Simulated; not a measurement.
Crystal: YSb.

```
CELL_PARAMETERS angstrom
0.00000 3.09500 3.09500
3.09500 0.00000 3.09500
3.09500 3.09500 0.00000
ATOMIC_POSITIONS crystal
Sb 0.00000 0.00000 0.00000
Y 0.50000 0.50000 0.50000
```

| Item | Value |
| --- | --- |
| Program | unnamed code |
| Task | relaxation of cell and atoms |
| Functional | PBEsol |
| Dispersion | D4 |
| Potentials or basis | all-electron LAPW, scalar-relativistic |
| Basis error allowed | 0.001 eV/atom |
| k mesh | 8 × 8 × 8 |
| Occupations | fermi-dirac, width 0.05 eV |
| Spin | no spin polarisation |

At the start: volume 29.65 Å³/atom.

Question: Where does the relaxation end?

Answer: Over 5 steps the energy falls by 16.9 meV/atom and the volume is 28.09 Å³/atom (-5.2 %); space group Fm-3m (No. 225, to 0.05 Å).

The path:
```csv
step,energy change (eV),largest force (eV/Å),volume (Å³)
1,0.0000,0.0000,59.29
2,-0.0119,0.0000,53.85
3,-0.0336,0.0000,56.36
4,-0.0337,0.0000,56.18
5,-0.0337,0.0000,56.18
```

Final structure:
```cif
data_structure
_symmetry_space_group_name_H-M 'P 1'
_symmetry_Int_Tables_number 1
_cell_length_a 4.2991
_cell_length_b 4.2991
_cell_length_c 4.2991
_cell_angle_alpha 60.000
_cell_angle_beta 60.000
_cell_angle_gamma 60.000
_cell_volume 56.18
loop_
_atom_site_label
_atom_site_type_symbol
_atom_site_fract_x
_atom_site_fract_y
_atom_site_fract_z
_atom_site_occupancy
Sb1 Sb 0.00000 0.00000 0.00000 1
Y1 Y 0.50000 0.50000 0.50000 1
```

Cost: the PBEsol+D4 cell relaxation behind this (2 atoms in its input) took 25 s of wall time on one thread of Arm Neoverse V2, with a peak memory of 0.32 GiB. Launch command: `dft run input.yaml --threads 1 --pin off --max-ram 3072MiB --backend cpu --events-out ev --progress --plain --runs-dir out`. The host was shared, so the time is rough. The program was a development build.
